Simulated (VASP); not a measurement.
Runs of VASP 6.6.1 on LaS. Symmetry: Fm-3m, No. 225, cubic system. The conventional cell has a = 5.842 Å, b = 5.842 Å, c = 5.842 Å, α = 90.00°, β = 90.00°, γ = 90.00°. Around La (site symmetry m-3m) lie 6 S at 2.92 Å. S (site symmetry m-3m) has 6 La at 2.92 Å as nearest neighbours. 

| task | cell | smearing | gap on the mesh (eV) | pressure (GPa) |
| --- | --- | --- | --- | --- |
| single point | as given | methfessel-paxton 0.2 eV | none | (a) |
| single point | atom 2 (S) moved by [0.0, 0.0, 0.2] A | fermi-dirac 0.03 eV | none | 2.8 |
| single point | z stretched by -3 % at fixed volume | fermi-dirac 0.03 eV | none | 2.0 |
| electric field gradients | z stretched by +1 % at fixed volume, PAW files | fermi-dirac 0.03 eV | none | 1.6 |

Alike in all rows: level PBE; potentials or basis VASP PAW PBE potentials, release 64 (La, S); no spin polarisation; k mesh 9 × 9 × 9; cutoff (eV) 520.

Problem. Estimate the missing entries.

Solution. (a) 1.5.

Caveats: forces of over 1 eV/Å show positions far from the minimum, so gaps and moduli don't describe the material at rest (some runs).

A k mesh can miss the band edges, and the runs leave out spin-orbit coupling on La.

A gap of «none» marks a metal or a gap under the smearing width.

Cost: 4 timed runs behind this (inputs of 2 atoms) needed 21 s to 3.1 min of wall time each, on one MPI rank of AMD EPYC 9R45 (Zen 5). Launch command: `mpirun -np 1 vasp_std > vasp.out`. The hosts were shared with other jobs, which can slow a run.
